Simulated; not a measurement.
## RbO: how the energy converges with the cutoff

RbO, Immm, a = 4.201 Å, b = 5.983 Å, c = 7.075 Å. The structure is a COD entry; whether it is the stable form wasn't checked. The program: PBEsol, PAW, cutoff varied, Γ-centred 8×8×8 mesh on 4 atoms, Gaussian smearing 0.02 eV; no spin polarisation. Single points at one geometry, the cutoff alone changed; ΔE is the energy at zero smearing over the run at 500 eV. The runs up to 350 eV lie under the cutoff recommended for these PAW datasets.

| cutoff (eV) | ΔE (meV/atom) |
| --- | --- |
| 250 | ? |
| 300 | 226.49 |
| 350 | 48.62 |
| 420 | 3.40 |

Task: Assume ΔE falls exponentially with the cutoff, fit y = ln ΔE against x, the cutoff in eV, to the other rows, and predict the missing value.

Result: y = 5.423, 3.884, 1.224. Means x = 356.7, y = 3.5103; Σ(Δx)² = 7267, ΣΔxΔy = -255.7; the slope is their ratio. y = 16.06 − 0.03518 x, a factor of ten per 65 eV. At 250 eV this gives ΔE = 1429.39 meV/atom. The run gave 902.83, a ratio of 1.58. Between neighbouring rows the decay runs from a factor of ten per 61 eV to one per 83 eV, so one exponential is only a rough guide. The reference at 500 eV isn't the complete basis: by the fit it lies 0.22 meV/atom above it, and every ΔE is lowered by that much, or by more if the decay slows beyond the rows, as it often does.

Timing: 5 of the runs behind this (PBEsol single point; inputs of 4 atoms) took 1.8 to 4.2 s of wall time each (median 2.5 s), on 2 threads (processor not recorded). The program was a development build.
